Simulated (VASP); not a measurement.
# MgTe: on-the-fly training of a machine-learned force field

MgTe, F-43m (no. 216), 24 atoms in the cell. PBE, machine-learned force field (on-the-fly training); PAW potentials Te, Mg (PBE set).

Atoms in the training cell: 24; Temperature the field is meant for (K): 500; Ensemble of the training: NVT, Langevin, temperature ramp.

## Input

INCAR:
```
SYSTEM = MgTe
PREC = Normal
ENCUT = 260
EDIFF = 1E-6
ISMEAR = 0
SIGMA = 0.05
ALGO = Normal
LREAL = Auto
LASPH = .TRUE.
NELM = 80
NELMIN = 4
LWAVE = .FALSE.
LCHARG = .FALSE.
GGA = PE
KPAR = 2
NCORE = 4
IBRION = 0
NSW = 3000
POTIM = 2
TEBEG = 250
TEEND = 650
ISYM = 0
MDALGO = 3
LANGEVIN_GAMMA = 10 10
ISIF = 2
RANDOM_SEED = 322613 0 0
ML_LMLFF = .TRUE.
ML_MODE = train
NWRITE = 0
ML_MCONF = 600
ML_MB = 1200
```

KPOINTS:
```
k-points
0
Monkhorst-Pack
  2 2 1
```

POSCAR:
```
MgTe
1.0
    0.000000000000      6.463997647800      6.463997647800
    6.463997647800      0.000000000000      6.463997647800
    9.695996471700      9.695996471700      0.000000000000
Te Mg
12 12
Direct
    0.121422697372      0.126271964951      0.077522907922
    0.128830327943      0.122187986778      0.421143108215
    0.127397646615      0.129552347598      0.743545253076
    0.112954777805      0.625597241568      0.093051407637
    0.137814825525      0.614068366131      0.418024561511
    0.127251916086      0.611950809191      0.747980800435
    0.622345151722      0.121033744028      0.082083393038
    0.619403328562      0.125125463463      0.420007397360
    0.619324846832      0.115424311869      0.758918680551
    0.620836141177      0.627556600581      0.080040255810
    0.630904504313      0.618743833358      0.412858365154
    0.619710181779      0.626612307627      0.747041849401
   -0.000181439324      0.002267941312     -0.008265236239
    0.013905792630     -0.007254295879      0.331304738835
    0.005421856557     -0.015648190361      0.664736062051
   -0.009179404713      0.490722438329      0.006389603194
    0.004360922182      0.504568541450      0.328843192164
    0.003808088991      0.485991046254      0.668695033320
    0.504360532279      0.009086854628     -0.008107971236
    0.511627954953     -0.005669570553      0.340629218454
    0.497164658343     -0.002795336777      0.673759141886
    0.504751857620      0.491567286166      0.005188464717
    0.501852693285      0.503802164833      0.331966871101
    0.502111363463      0.500138464974      0.664316257245
```

Commands:
```
cat potpaw_PBE.64/Te/POTCAR potpaw_PBE.64/Mg/POTCAR > POTCAR
# POSCAR: the crystal's sites, moved at random by about 0.06 A along each axis
mpirun -np 8 vasp_std > vasp.out
cp ML_ABN ../ML_AB.train
```

## Result

- MD steps with a DFT calculation: 50
- MD steps: 3000
- Force error on the training data while learning (meV/Å): 31.8
- Energy error on the training data while learning (meV/atom): 1.281
- Last threshold of the force error (eV/Å): 0.0472

Errors on the training data as learning went on:

| MD step | Energy (meV/atom) | Forces (meV/Å) | Stress (kbar) |
|---|---|---|---|
| 1 | 0.697 | 17.5 | 10.20 |
| 3 | 0.607 | 643.3 | 2.37 |
| 5 | 0.455 | 548.4 | 1.83 |
| 7 | 0.362 | 246.8 | 1.84 |
| 9 | 0.392 | 150.2 | 1.86 |
| 11 | 0.165 | 112.4 | 1.79 |
| 13 | 0.084 | 106.7 | 1.71 |
| 15 | 0.142 | 106.8 | 1.63 |
| 47 | 0.953 | 62.7 | 1.49 |
| 773 | 0.915 | 48.2 | 1.68 |
| 2458 | 0.624 | 34.9 | 1.66 |
| 2977 | 1.398 | 33.1 | 1.57 |

DFT calculations in each fifth of the run: 22, 7, 2, 5, 14.

ML_LOGFILE:
```
ML_LOGFILE 0.2.5

* MEMORY INFORMATION ********************

Estimated memory consumption for ML force field generation (MB):

Persistent allocations for force field  :    178.0
|
|-- CMAT for basis  :     25.9
|-- SINV for basis  :      6.5
|-- FMAT for basis  :    121.4
|-- DESC for basis  :      3.1
|-- DESC product matrix  :      3.3

Persistent allocations for ab initio data     :      1.3
|
|-- Ab initio data  :      1.3
|-- Ab initio data (new)  :      0.1

Temporary allocations for sparsification  :     62.4
|
|-- SVD matrices  :     62.3

Other temporary allocations  :     17.1
|
|-- Descriptors  :      3.3
|-- Regression  :     10.9
|-- Prediction  :      2.8

Total memory consumption  :    265.2

********************

* MACHINE LEARNING SETTINGS ********************

General settings
------------------------------------------------------------
Machine learning operation mode in strings (supertag)  :         train (I) ML_MODE
Machine learning operation mode  :             0     ML_ISTART
Machine learning force field type  :        kernel     ML_TYPE
Controls the verbosity of the output at each MD step when machine learning is used  :             1     ML_OUTPUT_MODE
[... 431 lines left out ...]

Program part                                         system clock (sec)       cpu time (sec)
---------------------------------------------------|--------------------|-------------------
Setup (file I/O, parameters,...)                   |              0.212 |              0.206
Descriptor and design matrix                       |              1.567 |              1.491
Sparsification of configurations                   |              0.224 |              0.219
Regression                                         |              0.634 |              0.597
Prediction                                         |             15.360 |             15.049
---------------------------------------------------|--------------------|-------------------
TOTAL                                              |             17.997 |             17.562

********************
```

Limits: These errors are on the data that the field was fitted to, not on fresh structures.

VASP 6.6.1 took 339 s on 8 cores (Intel Xeon 6975P-C (Granite Rapids)), a shared host.
